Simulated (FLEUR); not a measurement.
## MnSe under changes of volume

One of the cells (20.443 Å³/atom); the others are scaled copies at fixed shape and fractional positions:

```
CELL_PARAMETERS angstrom
0.00000 2.73429 2.73429
2.73429 0.00000 2.73429
2.73429 2.73429 0.00000
ATOMIC_POSITIONS crystal
Se 0.50000 0.50000 0.50000
Mn 0.00000 0.00000 0.00000
```

The cell is a database's computed one.

* Program: FLEUR MaX-R8.1 (later development tree)
* Functional: PBE
* Potentials or basis: all-electron
* Basis: FLAPW
* Kmax: 4.22 1/bohr
* k mesh: 8 × 8 × 8
* Occupations: fermi-dirac, width 0.05 eV
* Spin: collinear spin, ferromagnetic start
* Starting moments: [0.0, 4.0] μB

```csv
volume (Å³/atom),energy over the lowest point (meV/atom),moment (μB per cell)
19.216,1.94,4.65
19.625,0.00,4.67
20.034,2.08,4.68
20.443,7.35,4.71
20.851,?,?
21.260,24.78,4.79
21.669,36.03,4.83
```

Question: What does the run at 20.851 Å³/atom give?

Answer: Energy over the lowest point 15.05 meV/atom; moment 4.75 μB per cell.

Worked out: A Birch-Murnaghan fit of order 3 (a polynomial in V^(-2/3)) to the other rows has its minimum at 19.60 Å³/atom with B0 = V·E''(V) = 75 GPa (rough, since the energies scatter). It gives 15.08 meV/atom at 20.851 Å³/atom, against the run's 15.05. A parabola through the other rows of the moment, of slope 0.0904 μB per Å³/atom there, gives 4.74 μB, against the run's 4.75.

Energies are extrapolated to zero smearing.

Caveats: a cell with one magnetic atom can't hold antiferromagnetic order, which such compounds often take.

Cost: 7 timed runs behind this (PBE equation of state; inputs of 2 atoms) took 68 to 78 s of wall time each (median 74 s), on one thread of Arm Neoverse V1. Launch command: `inpgen -f crystal.txt -profile fastHighL; fleur_MPI`. The hosts were shared, so the times are rough.
